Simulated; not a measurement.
# LuVO4 (I4_1/amd): compression over a wide range

The task here is to estimate one member of a computed series from the others.

Program: an electronic-structure code. Level of theory: DFT PBE, scalar-relativistic, plane waves, PAW. These are calculated values, not measurements.

## The structure to begin with

Symmetry: I4_1/amd, No. 141, tetragonal system. Conventional cell: a = 7.092 Å, b = 7.092 Å, c = 6.256 Å, α = 90.00°, β = 90.00°, γ = 90.00°. Around Lu (site symmetry -4m2) lie 8 O at 2.27 to 2.43 Å. V (site symmetry -4m2) is surrounded by 4 O at 1.72 Å. O (site symmetry m) has 1 V at 1.72 Å and 2 Lu at 2.27 to 2.43 Å as nearest neighbours.

Coordinates:

```cif
data_structure
_symmetry_space_group_name_H-M 'P 1'
_symmetry_Int_Tables_number 1
_cell_length_a 5.9105
_cell_length_b 5.9105
_cell_length_c 5.9105
_cell_angle_alpha 106.266
_cell_angle_beta 106.266
_cell_angle_gamma 116.091
_cell_volume 157.34
loop_
_atom_site_label
_atom_site_type_symbol
_atom_site_fract_x
_atom_site_fract_y
_atom_site_fract_z
_atom_site_occupancy
Lu1 Lu 0.75000 0.25000 0.50000 1
Lu2 Lu 0.00000 0.00000 0.00000 1
V1 V 0.50000 0.50000 0.00000 1
V2 V 0.25000 0.75000 0.50000 1
O1 O 0.51145 0.32484 0.18661 1
O2 O 0.07484 0.38824 0.31339 1
O3 O 0.13824 0.32484 0.81339 1
O4 O 0.07484 0.76145 0.68661 1
O5 O 0.23855 0.92516 0.31339 1
O6 O 0.67516 0.48855 0.81339 1
O7 O 0.61176 0.92516 0.68661 1
O8 O 0.67516 0.86176 0.18661 1
```

This cell comes from an earlier session at PBE: 13.112 Å³/atom at 0.01 GPa, on a 6×6×6 mesh.

The first run:

Input file input.yaml:

```yaml
crystal:
  lattice:
    - [-3.498136297, 3.498136297, 3.0858672589]
    - [3.498136297, -3.498136297, 3.0858672589]
    - [3.498136297, 3.498136297, -3.0858672589]
  atoms:
    - { symbol: Lu, position: [0.75, 0.25, 0.5] }
    - { symbol: Lu, position: [0.0, 0.0, 0.0] }
    - { symbol: V, position: [0.5, 0.5, 0.0] }
    - { symbol: V, position: [0.25, 0.75, 0.5] }
    - { symbol: O, position: [0.511449987, 0.3248438587, 0.1866061283] }
    - { symbol: O, position: [0.0748438587, 0.3882377304, 0.3133938717] }
    - { symbol: O, position: [0.1382377304, 0.3248438587, 0.8133938717] }
    - { symbol: O, position: [0.0748438587, 0.761449987, 0.6866061283] }
    - { symbol: O, position: [0.238550013, 0.9251561413, 0.3133938717] }
    - { symbol: O, position: [0.6751561413, 0.488550013, 0.8133938717] }
    - { symbol: O, position: [0.6117622696, 0.9251561413, 0.6866061283] }
    - { symbol: O, position: [0.6751561413, 0.8617622696, 0.1866061283] }
basis:
  ecutwfc: 420
  ecutrho_ratio: 4
kpoints:
  mp_grid: { grid: [6, 6, 6] }
hamiltonian:
  xc: pbe
scf:
  occupations: { method: gaussian, width: 0.05 }
output:
  forces: true
  stress: true
  eigenvalues: true
relax:
  f_tol: 0.01
  max_steps: 40
  cell: { stress_tol: 0.1, fix: [volume] }
```

Started as:

```console
$ dft run input.yaml --threads 4 --pin off --max-ram 10240MiB --backend cpu --events-out ev --progress --plain --runs-dir out
```

Steps of the session up to this table: Volume × 0.96; Volume × 1.04; Volume × 0.92; Volume × 0.88; Volume × 0.84; Volume × 0.8.

One of the session's tables, all rows but one given; the rest of the session is left out.

```
volume (Å³/atom)  energy above the lowest (meV/atom)  pressure (GPa)  gap on the mesh (eV)
          10.489                               336.4            50.7                  2.91
          11.014                               196.3            35.4                  3.00
          11.538                               101.0            23.3                  3.03
          12.063                                   ?               ?                     ?
          12.587                                 9.4             6.0                  2.93
          13.112                                 0.0             0.0                  2.90
          13.636                                 7.9            -4.6                  2.87
```

**Question.** Estimate the row for volume (Å³/atom) = 12.063.

Worked estimate for «energy above the lowest (meV/atom)». A straight line through the neighbours (11.538, 101.0) and (12.587, 9.4) gives 101.0 + (9.4 − 101.0) × (12.063 − 11.538) / (12.587 − 11.538) = 55.2; a parabola fitted to 4 rows on both sides gives 40.8.

As computed: energy above the lowest (meV/atom): 41.1; pressure (GPa): 13.6; gap on the mesh (eV): 2.99. In «energy above the lowest (meV/atom)» the line misses by +14.1 and the parabola by -0.3.

To keep in mind: Other structures may be lower in enthalpy at these pressures.

Wall times with 12 atoms in the input, where recorded: PBE fixed-volume relaxation (6 runs), 32 to 40 s each; PBE cell relaxation, 79 s. They ran on 4 threads of Arm Neoverse V1. This isn't a like-for-like benchmark. The hosts were shared, and the program was a development build.
